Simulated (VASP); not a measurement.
Crystal: MgF2.

```
CELL_PARAMETERS angstrom
5.42212 -1.93076 0.38801
5.42212 1.93076 0.38801
-4.01513 0.00000 4.90241
ATOMIC_POSITIONS crystal
Mg 0.88873 0.88873 0.13988
Mg 0.11127 0.11127 0.86012
F 0.66274 0.66274 0.91026
F 0.00000 0.00000 0.50000
F 0.33726 0.33726 0.08974
F 0.00000 0.00000 0.00000
```

The cell comes from a database or a generator and needn't be the stable form of this composition.

Base run:

| Property | Result |
| --- | --- |
| Program | VASP 6.6.1 |
| Functional | r2SCAN |
| Potentials or basis | VASP PAW PBE potentials, release 64 (Mg, F) |
| Cutoff | 520 eV |
| k mesh | 6 × 6 × 4 |
| Occupations | gaussian, width 0.02 eV |
| Spin | no spin polarisation |

Its results: band gap on the k mesh 7.31 eV, indirect (least direct gap 7.38 eV); pressure -0.8 GPa.

Question: The run is repeated on the same cell with these changes: functional from r2SCAN to PBEsol; cutoff from 520 eV to 700 eV. What comes out?

Answer: Band gap on the k mesh 6.55 eV, indirect (least direct gap 6.62 eV); pressure 0.0 GPa.

r2SCAN gives the wider gap, since meta-GGAs in the generalised Kohn-Sham scheme recover part of the derivative discontinuity.

Caveats: the PAW data sets were made with another functional, which shifts forces and pressure a little.

A k mesh can miss the band edges.

Wall-clock times with 6 atoms in the input: PBEsol single point, 3.6 min; r2SCAN single point, 14 min. They ran on one MPI rank of Intel Xeon Platinum 8259CL (Skylake/Cascade Lake). Launch command: `mpirun -np 1 vasp_std > vasp.out`. The times give a sense of scale, and aren't a controlled comparison. The hosts were shared, so the times are rough.
